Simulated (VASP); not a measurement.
# WO3 (Pm-3m) in VASP: a series of runs, part 3 of 4

VASP 6.6.1. The steps go on from the part before.

### 5 Core levels, LDA

INCAR reads:

```
SYSTEM = WO3
ALGO     = Normal         ! electronic algorithm
EDIFF    = 1E-6           ! SCF threshold, eV
ENCUT    = 520            ! plane-wave cutoff, eV
GGA      = CA             ! functional
ICORELEVEL= 1            
ISIF     = 2              ! what is computed and relaxed
ISMEAR   = 0              ! smearing method
LASPH    = .TRUE.         ! aspherical terms in the spheres
LCHARG   = .FALSE.        ! write CHGCAR
LREAL    = .FALSE.        ! projectors in reciprocal space
LWAVE    = .FALSE.        ! write WAVECAR
NELM     = 100            ! most SCF steps
PREC     = Accurate       ! precision mode
SIGMA    = 0.02           ! smearing width, eV
```

KPOINTS reads:

```
k-points
0
G
  7 7 7
  0 0 0
```

POSCAR reads:

```
WO3
1.0
    3.8062047500      0.0000000000      0.0000000000
    0.0000000000      3.8062047500      0.0000000000
    0.0000000000      0.0000000000      3.8062047500
W O
1 3
Direct
    0.0000000000      0.0000000000      0.0000000000
    0.5000000000      0.0000000000      0.0000000000
    0.0000000000      0.5000000000      0.0000000000
    0.0000000000      0.0000000000      0.5000000000
```

Potentials or basis: VASP PAW LDA potentials, release 64 (W_sv, O).

Run with:

```console
$ cat potpaw_LDA.64/W_sv/POTCAR potpaw_LDA.64/O/POTCAR > POTCAR
$ mpirun -np 1 vasp_std > vasp.out
```

OUTCAR:

```text
SYSTEM = WO3
   EDIFF = 1E-6
   ENCUT = 520
   GGA = CA
   ISIF = 2
   ISMEAR = 0
   LASPH = .TRUE.
   LREAL = .FALSE.
   NELM = 100
   PREC = Accurate

 ion  position               nearest neighbor table
   1  0.000  0.000  0.000-   2 1.90   3 1.90   4 1.90   4 1.90   3 1.90   2 1.90
   2  0.500  0.000  0.000-   1 1.90   1 1.90
   3  0.000  0.500  0.000-   1 1.90   1 1.90
   4  0.000  0.000  0.500-   1 1.90   1 1.90

  LATTYP: Found a simple cubic cell.
 ALAT       =     3.8062047500

  Lattice vectors:

 A1 = (   3.8062047500,   0.0000000000,   0.0000000000)
 A2 = (   0.0000000000,   3.8062047500,   0.0000000000)
 A3 = (   0.0000000000,   0.0000000000,   3.8062047500)

Analysis of symmetry for initial positions (statically):
=====================================================================
 Subroutine PRICEL returns:
 Original cell was already a primitive cell.

 Routine SETGRP: Setting up the symmetry group for a
 simple cubic supercell.

 Subroutine GETGRP returns: Found 48 space group operations
 (whereof 48 operations were pure point group operations)
 out of a pool of 48 trial point group operations.

The static configuration has the point symmetry O_h .

Analysis of symmetry for dynamics (positions and initial velocities):
=====================================================================
 Subroutine PRICEL returns:
 Original cell was already a primitive cell.

 Routine SETGRP: Setting up the symmetry group for a
 simple cubic supercell.

 Subroutine GETGRP returns: Found 48 space group operations
 (whereof 48 operations were pure point group operations)
 out of a pool of 48 trial point group operations.

The dynamic configuration has the point symmetry O_h .

 Subroutine INISYM returns: Found 48 space group operations
 (whereof 48 operations are pure point group operations),
 and found     1 'primitive' translations

----------------------------------------------------------------------------------------

                                     Primitive cell

  volume of cell :      55.1412

  direct lattice vectors                    reciprocal lattice vectors
     3.806204750  0.000000000  0.000000000     0.262728903  0.000000000  0.000000000
     0.000000000  3.806204750  0.000000000     0.000000000  0.262728903  0.000000000
     0.000000000  0.000000000  3.806204750     0.000000000  0.000000000  0.262728903

  length of vectors
     3.806204750  3.806204750  3.806204750     0.262728903  0.262728903  0.262728903

  position of ions in fractional coordinates (direct lattice)
     0.000000000  0.000000000  0.000000000
     0.500000000  0.000000000  0.000000000
     0.000000000  0.500000000  0.000000000
     0.000000000  0.000000000  0.500000000

  ion indices of the primitive-cell ions
   primitive index   ion index
                 1           1
                 2           2
                 3           3
                 4           4

----------------------------------------------------------------------------------------

 KPOINTS: k-points

Automatic generation of k-mesh.
 Grid dimensions read from file:
[... 40 lines left out ...]
  0.428571  0.428571  0.285714     24.000000
  0.428571  0.428571  0.428571      8.000000
   k-points           NKPTS =     20   k-points in BZ     NKDIM =     20   number of bands    NBANDS=     20
   number of dos      NEDOS =    301   number of ions     NIONS =      4
   total plane-waves  NPLWV =  21952
   dimension x,y,z NGX =    28 NGY =   28 NGZ =   28
   dimension x,y,z NGXF=    56 NGYF=   56 NGZF=   56
   ions per type =               1   3
   NGX,Y,Z   is equivalent  to a cutoff of  12.23, 12.23, 12.23 a.u.
   NGXF,Y,Z  is equivalent  to a cutoff of  24.46, 24.46, 24.46 a.u.
 SYSTEM =  WO3
   PREC   = accura    normal or accurate (medium, high low for compatibility)
   ISTART =      0    job   : 0-new  1-cont  2-samecut
   ICHARG =      2    charge: 1-file 2-atom 10-const
   ISPIN  =      1    spin polarized calculation?
   LNONCOLLINEAR =      F non collinear calculations
   LSORBIT =      F    spin-orbit coupling
   LASPH  =      T    aspherical Exc in radial PAW
   ENCUT  =  520.0 eV  38.22 Ry    6.18 a.u.   7.08  7.08  7.08*2*pi/ulx,y,z
   NELM   =    100;   NELMIN=  2; NELMDL= -5     # of ELM steps
   EDIFF  = 0.1E-05   stopping-criterion for ELM
   LREAL  =      F    real-space projection
   EDIFFG = 0.1E-04   stopping-criterion for IOM
   NSW    =      0    number of steps for IOM
   IBRION =     -1    ionic relax: 0-MD 1-quasi-New 2-CG
   NFREE  =      0    steps in history (QN), initial steepest desc. (CG)
   ISIF   =      2    stress and relaxation
   ISYM   =      2    0-nonsym 1-usesym 2-fastsym
   POTIM  = 0.5000    time-step for ionic-motion
   TEBEG  =    0.0;   TEEND  =   0.0 temperature during run
   PSTRESS=    0.0 pullay stress
   NELECT =      32.0000    total number of electrons
   NUPDOWN=      -1.0000    fix difference up-down
   EMIN   =  10.00;   EMAX   =-10.00  energy-range for DOS
   EFERMI =   0.00;   METHOD = LEGACY
   ISMEAR =     0;   SIGMA  =   0.02  broadening in eV -4-tet -1-fermi 0-gaus
   EFERMI_NEDOS =   21; number of points for ismear=-14 and -15
   IALGO  =     38    algorithm
   IMIX   =      4    mixing-type and parameters
     AMIX     =   0.40;   BMIX     =  1.00
     AMIX_MAG =   1.60;   BMIX_MAG =  1.00
  volume/ion in A,a.u.               =      13.79        93.03
  Fermi-wavevector in a.u.,A,eV,Ry     =   1.365524  2.580466 25.370183  1.864656
  Thomas-Fermi vector in A             =   2.491745
   LORBIT       =      0    0 simple, 1 ext, 2 COOP (PROOUT), +10 PAW based schemes
   GGA     = CA    functional components
   LHFCALC =     F    Hartree Fock is set to
   AEXX    =    0.0000 exact exchange contribution
   IVDW    =     0    specifies the selected vdW correction
   LEPSILON=     F    determine dielectric tensor
   LRPA    =     F    only Hartree local field effects (RPA)
 non-spin polarized calculation
 Gauss-broadening in eV      SIGMA  =   0.02
  energy-cutoff  :      520.00
  volume of cell :       55.14
 maximum number of plane-waves:      1503
   NGX = 15   NGY = 15   NGZ = 15

 number of electron      31.9999980 magnetization

 Free energy of the ion-electron system (eV)
  ---------------------------------------------------
  ext. energy  EPLUGINS =         0.00000000
  ---------------------------------------------------
  free energy    TOTEN  =       -39.71523980 eV

  energy without entropy =      -39.71523980  energy(sigma->0) =      -39.71523980

 the core state eigenenergies are
   1-  1s -68985.7722  2s -11915.4055  2p -10435.8479  3s  -2741.1790  3p  -2302.0788
       3d  -1795.2229  4s   -560.2694  4p   -415.8686  4d   -232.3636  4f    -28.1567

   2-  1s   -498.8152
   3-  1s   -498.8152
   4-  1s   -498.8152

 E-fermi :   1.5162     XC(G=0): -10.3191

 val. band max:        1.2969468340   @ k =   0.4286   0.4286   0.4286
 cond. band min:       1.8559463753   @ k =   0.0000   0.0000   0.0000
 fundamental gap:      0.5589995412
 Fermi energy:         1.5161752952

 k-point     1 :       0.0000    0.0000    0.0000
  band No.  band energies     occupation
      1     -73.0261      2.00000
      2     -37.4828      2.00000
      3     -37.4828      2.00000
      4     -37.4828      2.00000
      5     -16.8062      2.00000
      6     -15.9859      2.00000
[... 268 lines left out ...]
 k-point    13 :       0.4286    0.1429    0.1429
  band No.  band energies     occupation
      1     -73.0253      2.00000
      2     -37.5535      2.00000
      3     -37.4931      2.00000
      4     -37.4929      2.00000
      5     -16.2211      2.00000
      6     -15.7554      2.00000
      7     -14.7975      2.00000

------------------------ aborting loop because EDIFF is reached ----------------------------------------

  FORCE on cell =-STRESS in cart. coord.  units (eV):
  Direction    XX          YY          ZZ          XY          YZ          ZX
  --------------------------------------------------------------------------------------
  -------------------------------------------------------------------------------------
  Total       -1.1411641     -1.1411641     -1.1411641      0.0000000     -0.0000000      0.0000000
  in kB      -33.1575366    -33.1575366    -33.1575366      0.0000000     -0.0000000      0.0000000
  external PRESSURE =     -33.1575366 kB  Pullay stress =       0.0000000 kB

 VOLUME and BASIS-vectors are now :
 -----------------------------------------------------------------------------
  energy-cutoff  :      520.00
  volume of cell :       55.14
      direct lattice vectors                 reciprocal lattice vectors
     3.806204750  0.000000000  0.000000000     0.262728903  0.000000000  0.000000000
     0.000000000  3.806204750  0.000000000     0.000000000  0.262728903  0.000000000
     0.000000000  0.000000000  3.806204750     0.000000000  0.000000000  0.262728903

 POSITION                                       TOTAL-FORCE (eV/Angst)
 -----------------------------------------------------------------------------------
      0.00000      0.00000      0.00000         0.000000      0.000000      0.000000
      1.90310      0.00000      0.00000         0.000000      0.000000      0.000000
      0.00000      1.90310      0.00000         0.000000      0.000000      0.000000
      0.00000      0.00000      1.90310         0.000000      0.000000      0.000000
 -----------------------------------------------------------------------------------
    total drift:                               -0.000000      0.000000     -0.000000

  FREE ENERGIE OF THE ION-ELECTRON SYSTEM (eV)
  ---------------------------------------------------
  free  energy   TOTEN  =       -39.7152397953 eV

  energy  without entropy=      -39.7152397953  energy(sigma->0) =      -39.71523980
```

Wall time 17 s (1 thread of Intel Xeon Platinum 8375C at 2.90GHz (Ice Lake), shared host); peak memory 0.15 GiB.

What came out:

```
Free energy            : -39.7152 eV
Pressure               : -3.3 GPa
Band gap on the k mesh : 0.56 eV, indirect (least direct gap 1.57 eV)
```

Core levels (eV, on the scale of the bands):
| atom | levels |
| --- | --- |
| 1 W | 1s -68985.8, 2s -11915.4, 2p -10435.8, 3s -2741.2, 3p -2302.1, 3d -1795.2, 4s -560.3, 4p -415.9, 4d -232.4, 4f -28.2 |
| 2 O | 1s -498.8 |
| 3 O | 1s -498.8 |
| 4 O | 1s -498.8 |

Caveat: spin-orbit coupling is left out, which moves the levels of the heavy elements; an odd mesh through Γ misses points on the zone boundary, where band edges often lie. Expect the measured gap to be larger: semilocal functionals such as LDA lack the derivative discontinuity.

[end of part 3 of 4]
